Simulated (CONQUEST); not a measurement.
Te2W under changes of volume

One of the cells (25.750 Å³/atom); the others are scaled copies at fixed shape and fractional positions:

```
W Te
1.0
     3.49600    0.00000    0.00000
     0.00000    6.28200    0.00000
     0.00000    0.00000   14.07000
W Te
4 8
Direct
  0.00000 0.90050 0.50000
  0.50000 0.09950 0.00000
  0.50000 0.54140 0.51490
  0.00000 0.45860 0.01490
  0.50000 0.80020 0.36000
  0.00000 0.19980 0.86000
  0.00000 0.85170 0.11070
  0.50000 0.14830 0.61070
  0.50000 0.35590 0.15510
  0.00000 0.64410 0.65510
  0.00000 0.29410 0.40350
  0.50000 0.70590 0.90350
```

- Program: CONQUEST 1.3
- Functional: PBE
- Potentials or basis: PseudoDojo NC PBE, DZP, grid of 36 × 60 × 144 points
- k mesh: 8 × 5 × 2
- Occupations: fermi-dirac, width 0.05 eV
- Spin: no spin polarisation

```tsv
volume (Å³/atom)	energy over the lowest point (meV/atom)	pressure (GPa)	largest force (eV/Å)
24.205	?	?	?
24.720	75.76	11.4	1.637
25.235	44.18	8.4	1.226
25.750	21.81	5.6	0.836
26.265	7.58	3.3	0.482
26.780	0.45	1.2	0.154
27.295	0.00	-0.8	0.239
```

Question: What does the run at 24.205 Å³/atom give?

Answer: Energy over the lowest point 117.33 meV/atom; pressure 14.6 GPa; largest force 2.093 eV/Å.

Worked out: A Birch-Murnaghan fit of order 3 (a polynomial in V^(-2/3)) to the other rows has its minimum at 27.08 Å³/atom with B0 = V·E''(V) = 99 GPa and B' = 5.0 at fixed shape and positions, which overstates the stiffness. It gives 117.52 meV/atom at 24.205 Å³/atom, against the run's 117.33, and -dE/dV = 14.7 GPa, against 14.6.

Energies are extrapolated to zero smearing.

Caveats: the basis of atomic orbitals isn't converged, which shifts pressures, moduli and gaps; this functional lacks dispersion, which binds the layers, so the pressure and a relaxed spacing across them are unreliable (some runs); forces of over 1 eV/Å show positions far from the minimum, so gaps and moduli don't describe the material at rest (some runs).

Timing: 7 timed runs behind this (PBE equation of state) needed 4.6 to 6.4 min of wall time each (median 5 min), on one thread of AMD EPYC 7B13 (Zen 3). Launch command: `OMP_NUM_THREADS=1 Conquest`. The hosts were shared with other jobs, which can slow a run.
